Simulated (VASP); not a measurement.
## TiSeS: phonons with LDA

Crystal: TiSeS.

```
Se Ti S
1.0
     3.48827    0.00000    0.00000
    -1.74413    3.02093    0.00000
     0.00000    0.00000    6.18189
Se Ti S
1 1 1
Cartesian
  1.7441 1.0070 1.5035
  0.0000 2.0140 6.0952
  0.0000 0.0000 4.7651
```

The cell comes from a database or a generator and needn't be the stable form of this composition.

```yaml
Program: VASP 6.6.1
Task: phonons
Functional: LDA
Potentials_or_basis: VASP PAW LDA potentials, release 64 (Se, Ti_sv, S)
Cutoff: 600 eV
k_mesh: 10 × 10 × 6
Occupations: gaussian, width 0.02 eV
Spin: no spin polarisation
Ladder: free
By_perturbation_theory: yes
Further_INCAR_settings: ALGO = Fast; EDIFF = 1e-08; IBRION = 8; NSW = 1
```

```
Relaxed volume                                          : 18.61 Å³/atom
Relaxed cell                                            : a = 3.378 Å, b = 3.378 Å, c = 5.650 Å, α = 90.00°, β = 90.00°, γ = 120.00°
Space group after relaxing (to 0.05 Å)                  : P3m1 (No. 156)
Electronic dielectric tensor (diagonal)                 : 45.32, 45.32, 13.89
Born charges (mean of the diagonal)                     : Se -1.80; Ti +4.17; S -2.37 e
Highest phonon frequency at Γ, LO-TO splitting left out : 372 cm⁻¹
```

Step by step:
| step | energy change (eV) | largest force (eV/Å) | pressure (GPa) | volume (Å³) |
| --- | --- | --- | --- | --- |
| 1 | 0.0000 | 0.3039 | -5.04 | 65.14 |
| 2 | -0.0159 | 1.0376 | 5.09 | 58.91 |
| 3 | -0.0619 | 0.4495 | -0.07 | 61.68 |
| 4 | -0.0759 | 0.2750 | -0.20 | 61.10 |
| 5 | -0.0796 | 0.1976 | -0.29 | 60.64 |
| 6 | -0.0862 | 0.1207 | -0.23 | 60.10 |
| 7 | -0.0960 | 0.4298 | 0.17 | 58.49 |
| 8 | -0.0995 | 0.4118 | 0.01 | 58.27 |
| 9 | -0.1086 | 0.3559 | -0.18 | 57.64 |
| 10 | -0.1205 | 0.1537 | -0.45 | 56.36 |
| 11 | -0.0941 | 0.4316 | 0.03 | 53.77 |
| 12 | -0.1224 | 0.1283 | -0.24 | 55.99 |
| 13 | -0.1228 | 0.1416 | -0.24 | 55.66 |
| 14 | -0.1228 | 0.1365 | -0.26 | 55.75 |
| 15 | -0.1237 | 0.0403 | 0.23 | 55.64 |
| 16 | -0.1238 | 0.0281 | 0.32 | 55.61 |
| 17 | -0.1241 | 0.0105 | 0.10 | 55.77 |
| 18 | -0.1241 | 0.0252 | -0.02 | 55.83 |
| 19 | -0.1241 | 0.0228 | 0.02 | 55.82 |
| 20 | -0.1241 | 0.0241 | 0.02 | 55.82 |
| 21 | -0.1242 | 0.0083 | 0.00 | 55.84 |
| 22 | -0.1242 | 0.0050 | -0.01 | 55.85 |
| 23 | -0.1242 | 0.0046 | -0.01 | 55.85 |
| 24 | -0.1242 | 0.0045 | -0.01 | 55.85 |
| 25 | -0.1242 | 0.0011 | 0.01 | 55.84 |

Final structure:
```cif
data_structure
_symmetry_space_group_name_H-M 'P 1'
_symmetry_Int_Tables_number 1
_cell_length_a 3.3782
_cell_length_b 3.3782
_cell_length_c 5.6503
_cell_angle_alpha 90.000
_cell_angle_beta 90.000
_cell_angle_gamma 120.000
_cell_volume 55.84
loop_
_atom_site_label
_atom_site_type_symbol
_atom_site_fract_x
_atom_site_fract_y
_atom_site_fract_z
_atom_site_occupancy
Se1 Se 0.66667 0.33333 0.26892 1
Ti1 Ti 0.33333 0.66667 0.98548 1
S1 S 0.00000 0.00000 0.74560 1
```

Phonon frequencies in cm⁻¹ (negative: imaginary):
```
              q point                    frequencies
(0.000, 0.000, 0.000)  0 0 0 157 157 245 245 262 372
```

Electronic dielectric tensor:
```
45.32  0.00  0.00
 0.00 45.32  0.00
 0.00  0.00 13.89
```

Born effective charge tensors (e):
atom 1, Se
```
-2.55  0.00  0.00
 0.00 -2.55  0.00
 0.00  0.00 -0.29
```
atom 2, Ti
```
5.70 0.00 0.00
0.00 5.70 0.00
0.00 0.00 1.10
```
atom 3, S
```
-3.15  0.00  0.00
 0.00 -3.15  0.00
 0.00  0.00 -0.81
```

It took 20 min on 4 MPI ranks on Intel(R) Xeon(R) 6975P-C (Granite Rapids), with other jobs on the host, peak memory 1 GiB a rank.
